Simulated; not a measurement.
## A vibration from a frozen displacement in LiBr

Computed with an electronic-structure code, DFT LDA, scalar-relativistic, plane waves, PAW. Settings: plane waves to 420 eV, k-mesh 6×6×4 (Γ-centred), Gaussian smearing 0.05 eV. No spin polarisation. Energies are free energies at this smearing, counted from the undisturbed cell; pressure is positive in compression.

The starting cell (as given, not relaxed at this level; it stands at -1.6 GPa; this wurtzite form isn't the usual structure):

```
Li Br
1.0
     4.13987    0.00000    0.00000
    -2.06994    3.58523    0.00000
     0.00000    0.00000    6.69329
Li Br
2 2
Direct
  0.66667 0.33333 0.87688
  0.33333 0.66667 0.37688
  0.66667 0.33333 0.49812
  0.33333 0.66667 0.99812
```

Every Br atom is moved by x along the Cartesian unit vector (0.707, 0.707, 0.000); the cell and all other atoms stay fixed. The cell's volume is 99.34 Å³; the moved atoms weigh 159.808 u together and the others 13.880 u. Some rows repeat others by symmetry and weren't run.

```
  x (Å)  ΔE (meV/cell) total force on the moved atoms along the move (eV/Å) pressure (GPa)
-0.1000          18.59                                                0.3746         -1.5090
-0.0875          14.21                                                0.3267         -1.5307
-0.0750          10.43                                                0.2792         -1.5495
-0.0625           7.23                                                0.2320         -1.5653
-0.0500           4.62                                                0.1853         -1.5783
-0.0375           2.60                                                0.1387         -1.5884
-0.0250           1.15                                                0.0924         -1.5956
-0.0125           0.29                                                0.0461         -1.5999
 0.0000           0.00                                                0.0000         -1.6013
 0.0125           0.29                                               -0.0461         -1.5999
 0.0250           1.15                                               -0.0924         -1.5956
 0.0375           2.60                                               -0.1387         -1.5884
 0.0500           4.62                                               -0.1853         -1.5783
 0.0625           7.23                                               -0.2320         -1.5653
 0.0750          10.43                                               -0.2792         -1.5495
 0.0875          14.21                                               -0.3267         -1.5307
 0.1000          18.59                                               -0.3746         -1.5090
```

**Question.** What frequency belongs to this motion?

**Answer.** The force constant is k = −dF/dx = 3.688 eV/Å², from the parabola through x = -0.0125, 0 and 0.0125. In every cell the moved atoms swing against the rest, so the mass is μ = m₁m₂/(m₁ + m₂) = 12.771 u, and ν̃ = 521.5 cm⁻¹ × √(|k|/μ) = 280 cm⁻¹, at this cell's pressure of -1.6 GPa. To first order in x, and within 1 %, the force on every atom lies along the move and, within each of the two groups, in proportion to the atom's mass, so this is itself a mode at the zone centre of this cell, taken without macroscopic field (the transverse frequency in a polar insulator).

**Question.** How far does the harmonic law reach?

**Answer.** At x = -0.100 Å, kx²/2 = 18.44 meV against the computed 18.59 meV (+0.8 %): the well is still close to harmonic there.

Run times: 9 of the runs behind this (LDA single point; inputs of 4 atoms) took 4.3 to 15 s of wall time each (median 15 s), on one thread (processor not recorded). The program was a development build.
